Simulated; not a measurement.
# KBr: a single-point run

Wanted: a converged single-point run for KBr, and a check of what comes out. The structure is shown as the input types it.

Program: an electronic-structure code. Level of theory: DFT, r2SCAN, all-electron LAPW, scalar-relativistic. These are calculated values, not measurements.

## (1) The structure to begin with

The structure is trigonal, space group R-3m (No. 166). The conventional cell has a = 4.729 Å, b = 4.729 Å, c = 11.070 Å, α = 90.00°, β = 90.00°, γ = 120.00°. Around K (site symmetry -3m) lie 6 Br at 3.30 Å. Br (site symmetry -3m) is surrounded by 6 K at 3.30 Å.

Coordinates:

```xyz
2
Lattice="-0.0988 3.2451 3.2451 3.2451 -0.0988 3.2451 3.2451 3.2451 -0.0988" Properties=species:S:1:pos:R:3 pbc="T T T"
K     0.0000    0.0000    0.0000
Br    3.1957    3.1957    3.1957
```

## (2) Input and run

File input.yaml:

```yaml
crystal:
  lattice:
    - [-0.0988362291, 3.2451228552, 3.2451228552]
    - [3.2451228552, -0.0988362291, 3.2451228552]
    - [3.2451228552, 3.2451228552, -0.0988362291]
  atoms:
    - { symbol: K, position: [0.0, 0.0, 0.0] }
    - { symbol: Br, position: [0.5, 0.5, 0.5] }
kpoints:
  mp_grid: { grid: [7, 7, 7] }
scf:
  occupations: { method: fermi_dirac, width: 0.02 }
  mixing: { algorithm: anderson, beta: 0.001, ndim: 1 }
  max_iter: 60
hamiltonian:
  xc: r2scan
  pseudopotentials: { kind: all_electron, lapw: { basis_error: 0.0005 } }
output:
  forces: true
  stress: true
  eigenvalues: true
```

The run is started by

```bash
$ dft run input.yaml --threads 1 --pin off --max-ram 2048MiB --backend cpu --events-out ev --progress --plain --runs-dir out
```

What happens when this is run?

The run converged and reported no error. Convergence says nothing about whether the input makes sense.

Look at the input: scf.mixing.algorithm is anderson; scf.mixing.beta is 0.001; scf.mixing.ndim is 1. What could go wrong: mixing too weak. The residual crept for many cycles and then fell at once, which so weak a step can't do by itself: the program changed its mixing. Several mixing settings were changed at once, so this run can't tell how much each is to blame.

The test: delete scf.mixing.algorithm, scf.mixing.beta and scf.mixing.ndim (the default then holds).

Of two timed runs behind this (inputs of 2 atoms), the shorter needed 8.5 s of wall time and the longer 39 s, on one thread of Arm Neoverse V2. The hosts were shared, and the program was a development build.
